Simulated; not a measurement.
**SbPbClO2: reading a single point**

```yaml
crystal:
  lattice:
    - [5.64573, 0.00000, 0.00000]
    - [2.82287, -6.16919, 0.00000]
    - [0.00000, 0.00000, -5.48955]
  atoms:
    - { symbol: Pb, position: [0.38120, 0.23760, 0.75000] }
    - { symbol: Pb, position: [0.61880, 0.76240, 0.25000] }
    - { symbol: Sb, position: [0.07950, 0.84100, 0.75000] }
    - { symbol: Sb, position: [0.92050, 0.15900, 0.25000] }
    - { symbol: O, position: [0.21830, 0.00000, 0.00000] }
    - { symbol: O, position: [0.78170, 0.00000, 0.50000] }
    - { symbol: O, position: [0.78170, 0.00000, 0.00000] }
    - { symbol: O, position: [0.21830, 0.00000, 0.50000] }
    - { symbol: Cl, position: [0.74580, 0.50840, 0.75000] }
    - { symbol: Cl, position: [0.25420, 0.49160, 0.25000] }
```

The numbers come from plane-wave PAW DFT: r2SCAN, no spin polarisation, 500 eV, 5×5×5 Γ-centred k points, fermi-dirac occupations (width 0.1 eV). Nothing was relaxed.

Task: What is the band gap?

Result: The gap is 2.28 eV, direct at the points sampled. A semilocal functional usually gives too small a gap.

Task: Which orbitals make up the band edges?

Result: Within 0.7 eV of the edges, the states project mainly on O p (39 %), Sb s (18 %) and Sb p (17 %) below the gap and on Pb p (50 %) and Sb p (20 %) above it.

Task: What do density and ELF say about some of the short contacts?

Result: Sb–O at 2.09 Å: least valence density 0.65 e/Å³ and ELF 0.29 there. O–O at 2.46 Å: least valence density 0.24 e/Å³ and ELF 0.08 there, a closed-shell (ionic or weak) contact. Pb–O at 2.56 Å: least valence density 0.26 e/Å³ and ELF 0.14 there, a closed-shell (ionic or weak) contact. Both are smooth PAW fields, read partly inside the augmentation spheres.

Task: What does the stress say?

Result: The pressure is -0.4 GPa (compression positive), so with the atoms held at these fractions the cell is close to zero pressure. The principal stresses -1.4, -0.8, 1.1 GPa differ, so its shape would change too.

Origin: a database entry at a rescaled volume. Caveats: no spin-orbit coupling, which can shift this gap by tenths of an eV.

Run time: the run behind this (10 atoms in its input) took 2.5 min (wall time) on one thread (processor not recorded). The program was a development build.
